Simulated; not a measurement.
Hf$_{3}$N$_{2}$ (R-3m) under several functionals

Plane-wave DFT with scalar-relativistic PAW potentials. The same structure was relaxed (cell and atoms, symmetry kept) in separate runs at each level. Whether it is the stable form of this composition wasn't checked. No spin polarisation.

**Question.** How do the levels LDA, PBE, PBEsol, r2SCAN compare?

**Answer.**
```csv
level,cutoff (eV),k mesh,V (Å³/atom),a (Å),c (Å),B0 (GPa)
LDA,420,12×12×12,13.291,3.169,22.928,–
PBEsol,420,12×12×12,13.615,3.193,23.125,223
r2SCAN,500,12×12×12,13.860,3.209,23.315,223
PBE,420,12×12×12,14.048,3.226,23.387,208
```

The usual order of volumes, LDA < PBEsol < PBE, holds here (13.291, 13.615, 14.048 Å³/atom). As a rule LDA overbinds; PBEsol, built on the gradient expansion of slowly varying densities, lies between LDA and PBE; PBE's stronger gradient term for exchange weakens bonds. r2SCAN lies 1.3 % under PBE in volume. B0 goes from 223.0 to 208.4 GPa as the volume grows by 3.2 %; on one curve with B' = 4.0 the volume alone, B ∝ V^(−B'), would give 196.5 GPa, and the rest of the difference is the functional's own stiffness.

Spin–orbit coupling is left out, which can shift energies with elements as heavy as these.

Time and hardware: 22 of the runs behind this (inputs of 5 atoms) took 89 s to 8.6 min of wall time each (median 2.1 min), on 1 to 2 threads of various AMD EPYC and Intel Xeon processors. The hosts were shared, and the program was a development build.
